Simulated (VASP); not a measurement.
# Mg2Ge (Fm-3m) in VASP: further runs

Runs on Mg2Ge. Level: LDA. Tasks: single point, relaxation of cell and atoms.

Program: VASP 6.6.1. These are calculated values, not measurements. Logs are shortened: lines on timing, memory, paths and dates and some standing lists are left out, and cuts for length are marked.

### Step 1. The cell of the first run

The structure is cubic, space group Fm-3m (No. 225). The conventional cell has a = 6.288 Å, b = 6.288 Å, c = 6.288 Å, α = 90.00°, β = 90.00°, γ = 90.00°. Mg (site symmetry -43m) has 4 Ge at 2.72 Å and 6 Mg at 3.14 Å within 3.6 Å. Ge (site symmetry m-3m) has 8 Mg at 2.72 Å within 3.6 Å.

### Step 2. Single point, LDA

Contents of INCAR:

```
ALGO = Normal
EDIFF = 1E-6
ENCUT = 600
GGA_COMPAT = False
ISIF = 2
ISMEAR = 0
LASPH = True
LCHARG = False
LREAL = False
LWAVE = False
NBANDS = 16
NELM = 120
PREC = Accurate
SIGMA = 0.01
```

Contents of KPOINTS:

```
k-points
0
Gamma
  10 10 10
```

Contents of POSCAR:

```
Mg2Ge
1.0
    0.0000000000      3.1439093453      3.1439093453
    3.1439093453      0.0000000000      3.1439093453
    3.1439093453      3.1439093453      0.0000000000
Mg Ge
2 1
Direct
    0.2500000000      0.2500000000      0.2500000000
    0.7500000000      0.7500000000      0.7500000000
    0.0000000000      0.0000000000      0.0000000000
```

Potentials or basis: VASP PAW LDA potentials, release 64 (Mg, Ge_d).

Run with:

```sh
$ cat potpaw_LDA.64/Mg/POTCAR potpaw_LDA.64/Ge_d/POTCAR > POTCAR
$ mpirun -np 1 vasp_std > vasp.out
```

OUTCAR:

```text
EDIFF = 1E-6
   ENCUT = 600
   ISIF = 2
   ISMEAR = 0
   LASPH = True
   LREAL = False
   NELM = 120
   PREC = Accurate

 ion  position               nearest neighbor table
   1  0.250  0.250  0.250-   3 2.72   3 2.72   3 2.72   3 2.72   2 3.14   2 3.14   2 3.14   2 3.14
                             2 3.14   2 3.14
   2  0.750  0.750  0.750-   3 2.72   3 2.72   3 2.72   3 2.72   1 3.14   1 3.14   1 3.14   1 3.14
                             1 3.14   1 3.14
   3  0.000  0.000  0.000-   2 2.72   2 2.72   1 2.72   2 2.72   1 2.72   1 2.72   2 2.72   1 2.72

  LATTYP: Found a face centered cubic cell.
 ALAT       =     6.2878186906

  Lattice vectors:

 A1 = (   0.0000000000,   3.1439093453,   3.1439093453)
 A2 = (   3.1439093453,   0.0000000000,   3.1439093453)
 A3 = (   3.1439093453,   3.1439093453,   0.0000000000)

Analysis of symmetry for initial positions (statically):
=====================================================================
 Subroutine PRICEL returns:
 Original cell was already a primitive cell.

 Routine SETGRP: Setting up the symmetry group for a
 face centered cubic supercell.

 Subroutine GETGRP returns: Found 48 space group operations
 (whereof 48 operations were pure point group operations)
 out of a pool of 48 trial point group operations.

The static configuration has the point symmetry O_h .

Analysis of symmetry for dynamics (positions and initial velocities):
=====================================================================
 Subroutine PRICEL returns:
 Original cell was already a primitive cell.

 Routine SETGRP: Setting up the symmetry group for a
 face centered cubic supercell.

 Subroutine GETGRP returns: Found 48 space group operations
 (whereof 48 operations were pure point group operations)
 out of a pool of 48 trial point group operations.

The dynamic configuration has the point symmetry O_h .

 Subroutine INISYM returns: Found 48 space group operations
 (whereof 48 operations are pure point group operations),
 and found     1 'primitive' translations

----------------------------------------------------------------------------------------

                                     Primitive cell

  volume of cell :      62.1498

  direct lattice vectors                    reciprocal lattice vectors
     0.000000000  3.143909345  3.143909345    -0.159037665  0.159037665  0.159037665
     3.143909345  0.000000000  3.143909345     0.159037665 -0.159037665  0.159037665
     3.143909345  3.143909345  0.000000000     0.159037665  0.159037665 -0.159037665

  length of vectors
     4.446159235  4.446159235  4.446159235     0.275461315  0.275461315  0.275461315

  position of ions in fractional coordinates (direct lattice)
     0.250000000  0.250000000  0.250000000
     0.750000000  0.750000000  0.750000000
     0.000000000  0.000000000  0.000000000

  ion indices of the primitive-cell ions
   primitive index   ion index
                 1           1
                 2           2
                 3           3

----------------------------------------------------------------------------------------

 KPOINTS: k-points

Automatic generation of k-mesh.
 Grid dimensions read from file:
 generate k-points for:   10   10   10

 Generating k-lattice:

  Cartesian coordinates                     Fractional coordinates (reciprocal lattice)
    -0.015903766  0.015903766  0.015903766     0.100000000  0.000000000  0.000000000
     0.015903766 -0.015903766  0.015903766     0.000000000  0.100000000  0.000000000
     0.015903766  0.015903766 -0.015903766     0.000000000  0.000000000  0.100000000

  Length of vectors
     0.027546132  0.027546132  0.027546132

  Shift w.r.t. Gamma in fractional coordinates (k-lattice)
     0.000000000  0.000000000  0.000000000

 Subroutine IBZKPT returns following result:
 ===========================================

 Found     47 irreducible k-points:

 Following reciprocal coordinates:
            Coordinates               Weight
  0.000000  0.000000  0.000000      1.000000
  0.100000  0.000000  0.000000      8.000000
  0.200000  0.000000  0.000000      8.000000
  0.300000  0.000000  0.000000      8.000000
  0.400000  0.000000  0.000000      8.000000
  0.500000  0.000000  0.000000      4.000000
[... 16 lines left out ...]
  0.300000  0.300000  0.000000      6.000000
  0.400000  0.300000  0.000000     24.000000
 [... further k-points ...]
   k-points           NKPTS =     47   k-points in BZ     NKDIM =     47   number of bands    NBANDS=     16
   number of dos      NEDOS =    301   number of ions     NIONS =      3
   total plane-waves  NPLWV =  46656
   dimension x,y,z NGX =    36 NGY =   36 NGZ =   36
   dimension x,y,z NGXF=    72 NGYF=   72 NGZF=   72
   ions per type =               2   1
   NGX,Y,Z   is equivalent  to a cutoff of  13.46, 13.46, 13.46 a.u.
   NGXF,Y,Z  is equivalent  to a cutoff of  26.92, 26.92, 26.92 a.u.
 SYSTEM =  unknown system
   PREC   = accura    normal or accurate (medium, high low for compatibility)
   ISTART =      0    job   : 0-new  1-cont  2-samecut
   ICHARG =      2    charge: 1-file 2-atom 10-const
   ISPIN  =      1    spin polarized calculation?
   LNONCOLLINEAR =      F non collinear calculations
   LSORBIT =      F    spin-orbit coupling
   LASPH  =      T    aspherical Exc in radial PAW
   ENCUT  =  600.0 eV  44.10 Ry    6.64 a.u.   8.88  8.88  8.88*2*pi/ulx,y,z
   NELM   =    120;   NELMIN=  2; NELMDL= -5     # of ELM steps
   EDIFF  = 0.1E-05   stopping-criterion for ELM
   LREAL  =      F    real-space projection
   EDIFFG = 0.1E-04   stopping-criterion for IOM
   NSW    =      0    number of steps for IOM
   IBRION =     -1    ionic relax: 0-MD 1-quasi-New 2-CG
   NFREE  =      0    steps in history (QN), initial steepest desc. (CG)
   ISIF   =      2    stress and relaxation
   ISYM   =      2    0-nonsym 1-usesym 2-fastsym
   POTIM  = 0.5000    time-step for ionic-motion
   TEBEG  =    0.0;   TEEND  =   0.0 temperature during run
   PSTRESS=    0.0 pullay stress
   NELECT =      18.0000    total number of electrons
   NUPDOWN=      -1.0000    fix difference up-down
   EMIN   =  10.00;   EMAX   =-10.00  energy-range for DOS
   EFERMI =   0.00;   METHOD = LEGACY
   ISMEAR =     0;   SIGMA  =   0.01  broadening in eV -4-tet -1-fermi 0-gaus
   EFERMI_NEDOS =   21; number of points for ismear=-14 and -15
   IALGO  =     38    algorithm
   IMIX   =      4    mixing-type and parameters
     AMIX     =   0.40;   BMIX     =  1.00
     AMIX_MAG =   1.60;   BMIX_MAG =  1.00
  volume/ion in A,a.u.               =      20.72       139.80
  Fermi-wavevector in a.u.,A,eV,Ry     =   1.083143  2.046843 15.962328  1.173198
  Thomas-Fermi vector in A             =   2.219201
   LORBIT       =      0    0 simple, 1 ext, 2 COOP (PROOUT), +10 PAW based schemes
   GGA     = CA    functional components
   LHFCALC =     F    Hartree Fock is set to
   AEXX    =    0.0000 exact exchange contribution
   IVDW    =     0    specifies the selected vdW correction
   LEPSILON=     F    determine dielectric tensor
   LRPA    =     F    only Hartree local field effects (RPA)
 non-spin polarized calculation
 Gauss-broadening in eV      SIGMA  =   0.01
  energy-cutoff  :      600.00
  volume of cell :       62.15
 maximum number of plane-waves:      2090
   NGX = 17   NGY = 17   NGZ = 17

 number of electron      17.9999990 magnetization

 Free energy of the ion-electron system (eV)
  ---------------------------------------------------
  ext. energy  EPLUGINS =         0.00000000
  ---------------------------------------------------
  free energy    TOTEN  =        -9.89359955 eV

  energy without entropy =       -9.89359955  energy(sigma->0) =       -9.89359955

 E-fermi :   3.6539     XC(G=0):  -9.4941

 val. band max:        3.6055112217   @ k =   0.0000   0.0000   0.0000
 cond. band min:       3.7067090448   @ k =   0.5000   0.5000   0.0000
 fundamental gap:      0.1011978231
 Fermi energy:         3.6539265027

 k-point     1 :       0.0000    0.0000    0.0000
  band No.  band energies     occupation
      1     -20.1900      2.00000
      2     -20.1900      2.00000
      3     -20.1900      2.00000
      4     -20.1693      2.00000
      5     -20.1693      2.00000
      6      -6.3619      2.00000
[... 8 lines left out ...]
     15       9.8383      0.00000
     16       9.9724      0.00000

 k-point     2 :       0.1000    0.0000    0.0000
  band No.  band energies     occupation
      1     -20.1900      2.00000
      2     -20.1899      2.00000
      3     -20.1899      2.00000
      4     -20.1693      2.00000
      5     -20.1693      2.00000
      6      -6.2750      2.00000
[... 8 lines left out ...]
     15       9.1826      0.00000
     16      10.3179      0.00000

 k-point     3 :       0.2000    0.0000    0.0000
  band No.  band energies     occupation
      1     -20.1900      2.00000
      2     -20.1896      2.00000
      3     -20.1896      2.00000
      4     -20.1693      2.00000
      5     -20.1693      2.00000
      6      -6.0243      2.00000
[... 8 lines left out ...]
     15       8.7955      0.00000
     16       9.8410      0.00000

 k-point     4 :       0.3000    0.0000    0.0000
  band No.  band energies     occupation
      1     -20.1899      2.00000
      2     -20.1892      2.00000
      3     -20.1892      2.00000
      4     -20.1692      2.00000
      5     -20.1692      2.00000
      6      -5.6489      2.00000
[... 8 lines left out ...]
     15       9.4060      0.00000
     16       9.8573      0.00000
[... 324 lines left out ...]
 k-point    22 :      -0.2000    0.2000    0.0000
  band No.  band energies     occupation
      1     -20.1898      2.00000
      2     -20.1891      2.00000
      3     -20.1890      2.00000
      4     -20.1693      2.00000
      5     -20.1691      2.00000
      6      -5.5211      2.00000
[... 8 lines left out ...]
     15      11.7423      0.00000
     16      11.7975      0.00000

 k-point    23 :       0.3000    0.3000    0.0000
  band No.  band energies     occupation
      1     -20.1909      2.00000
      2     -20.1883      2.00000
      3     -20.1883      2.00000
      4     -20.1699      2.00000
      5     -20.1685      2.00000
      6      -5.4026      2.00000
[... 8 lines left out ...]
     15      11.0894      0.00000
     16      13.0809      0.00000

 k-point    24 :       0.4000    0.3000    0.0000
  band No.  band energies     occupation
      1     -20.1910      2.00000
      2     -20.1880      2.00000
      3     -20.1880      2.00000
      4     -20.1700      2.00000
      5     -20.1684      2.00000
      6      -5.0886      2.00000
[... 8 lines left out ...]
     15      11.9189      0.00000
     16      13.1332      0.00000

 [... further k-points ...]
[... 5 lines left out ...]
  --------------------------------------------------------------------------------------
  -------------------------------------------------------------------------------------
  Total       -0.1577151     -0.1577151     -0.1577151      0.0000000      0.0000000      0.0000000
  in kB       -4.0657784     -4.0657784     -4.0657784      0.0000000      0.0000000      0.0000000
  external PRESSURE =      -4.0657784 kB  Pullay stress =       0.0000000 kB

 VOLUME and BASIS-vectors are now :
 -----------------------------------------------------------------------------
  energy-cutoff  :      600.00
  volume of cell :       62.15
      direct lattice vectors                 reciprocal lattice vectors
     0.000000000  3.143909345  3.143909345    -0.159037665  0.159037665  0.159037665
     3.143909345  0.000000000  3.143909345     0.159037665 -0.159037665  0.159037665
     3.143909345  3.143909345  0.000000000     0.159037665  0.159037665 -0.159037665

 POSITION                                       TOTAL-FORCE (eV/Angst)
 -----------------------------------------------------------------------------------
      1.57195      1.57195      1.57195        -0.000000     -0.000000     -0.000000
      4.71586      4.71586      4.71586         0.000000      0.000000      0.000000
      0.00000      0.00000      0.00000         0.000000      0.000000     -0.000000
 -----------------------------------------------------------------------------------
    total drift:                               -0.000000      0.000000      0.000000

  FREE ENERGIE OF THE ION-ELECTRON SYSTEM (eV)
  ---------------------------------------------------
  free  energy   TOTEN  =        -9.8935995532 eV

  energy  without entropy=       -9.8935995532  energy(sigma->0) =       -9.89359955
```

Wall time 17 s (1 thread of Intel Xeon Platinum 8481C at 2.70GHz (Sapphire Rapids), shared host); peak memory 0.21 GiB.

Results:

* Free energy: -9.8936 eV
* Pressure: -0.4 GPa
* Band gap on the k mesh: 0.10 eV, indirect (least direct gap 1.18 eV)

Levels at points of the mesh, in eV from the valence-band top:
```tsv
k point	band 5	band 6	band 7	band 8	band 9	band 10	band 11	band 12	band 13	band 14
(0.00, 0.00, 0.00)	-23.77	-9.97	0.00	0.00	0.00	1.18	2.90	2.90	2.90	6.23
(0.50, 0.00, 0.00)	-23.77	-8.67	-5.00	-0.75	-0.75	1.11	2.81	2.81	4.90	8.23
(0.50, 0.50, 0.00)	-23.77	-8.19	-4.65	-2.07	-2.07	0.10	0.59	8.09	8.09	9.01
```

### Step 3. Relaxation of cell and atoms, LDA

This run uses another cell than the first one, of 21.62 Å³/atom, 1.044 times its volume.

Contents of INCAR:

```
SYSTEM = Mg2Ge
PREC = Accurate ; ENCUT = 600
EDIFF = 1E-7 ; ISMEAR = 0
SIGMA = 0.01 ; LREAL = .FALSE.
LASPH = .TRUE. ; NELM = 120
ALGO = Normal ; ISIF = 3
LWAVE = .FALSE. ; LCHARG = .FALSE.
GGA = CA ; IBRION = 2
NSW = 100 ; EDIFFG = -0.005
GGA_COMPAT = .FALSE. ; NELMIN = 4
```

Contents of KPOINTS:

```
Automatic mesh
0
G
  10 10 10
  0 0 0
```

Contents of POSCAR:

```
Mg2Ge
1.0
    0.0000000000      3.1890000000      3.1890000000
    3.1890000000      0.0000000000      3.1890000000
    3.1890000000      3.1890000000      0.0000000000
Mg Ge
2 1
Direct
    0.2500000000      0.2500000000      0.2500000000
    0.7500000000      0.7500000000      0.7500000000
    0.0000000000      0.0000000000      0.0000000000
```

Potentials or basis: VASP PAW LDA potentials, release 64 (Mg, Ge_d).

Run with:

```sh
$ cat potpaw_LDA.64/Mg/POTCAR potpaw_LDA.64/Ge_d/POTCAR > POTCAR
$ mpirun -np 1 vasp_std > vasp.out
```

It took 32 s on 1 thread of Intel Xeon Platinum 8481C at 2.70GHz (Sapphire Rapids), shared host; peak memory 0.22 GiB.

The run converged. Its results:

* Free energy: -9.8943 eV
* Relaxed volume: 20.57 Å³/atom
* Relaxed cell: a = 4.436 Å, b = 4.436 Å, c = 4.436 Å, α = 60.00°, β = 60.00°, γ = 60.00°
* Space group after relaxing (to 0.05 Å): Fm-3m (No. 225)
* Energy gained by relaxing: 8.9 meV/atom
* Ionic steps: 3
* Pressure after relaxing: 0.0 GPa
* Band gap on the k mesh: 0.09 eV, indirect (least direct gap 1.22 eV)

Step by step:
| step | energy change (eV) | largest force (eV/Å) | pressure (GPa) | volume (Å³) |
| --- | --- | --- | --- | --- |
| 1 | 0.0000 | 0.0000 | -2.59 | 64.86 |
| 2 | -0.0266 | 0.0000 | 0.08 | 61.63 |
| 3 | -0.0266 | 0.0000 | -0.01 | 61.71 |

Final structure:
```cif
data_structure
_symmetry_space_group_name_H-M 'P 1'
_symmetry_Int_Tables_number 1
_cell_length_a 4.4357
_cell_length_b 4.4357
_cell_length_c 4.4357
_cell_angle_alpha 60.000
_cell_angle_beta 60.000
_cell_angle_gamma 60.000
_cell_volume 61.71
loop_
_atom_site_label
_atom_site_type_symbol
_atom_site_fract_x
_atom_site_fract_y
_atom_site_fract_z
_atom_site_occupancy
Mg1 Mg 0.25000 0.25000 0.25000 1
Mg2 Mg 0.75000 0.75000 0.75000 1
Ge1 Ge 0.00000 0.00000 0.00000 1
```

Levels at points of the mesh, in eV from the valence-band top:
```tsv
k point	band 5	band 6	band 7	band 8	band 9	band 10	band 11	band 12	band 13
(0.00, 0.00, 0.00)	-23.77	-10.00	0.00	0.00	0.00	1.22	2.91	2.91	2.91
(0.50, 0.00, 0.00)	-23.77	-8.69	-5.02	-0.75	-0.75	1.14	2.82	2.82	4.92
(0.50, 0.50, 0.00)	-23.77	-8.20	-4.67	-2.08	-2.08	0.09	0.60	8.13	8.13
```

A k mesh can miss the band edges. Zero-point motion and thermal expansion aren't in these numbers.
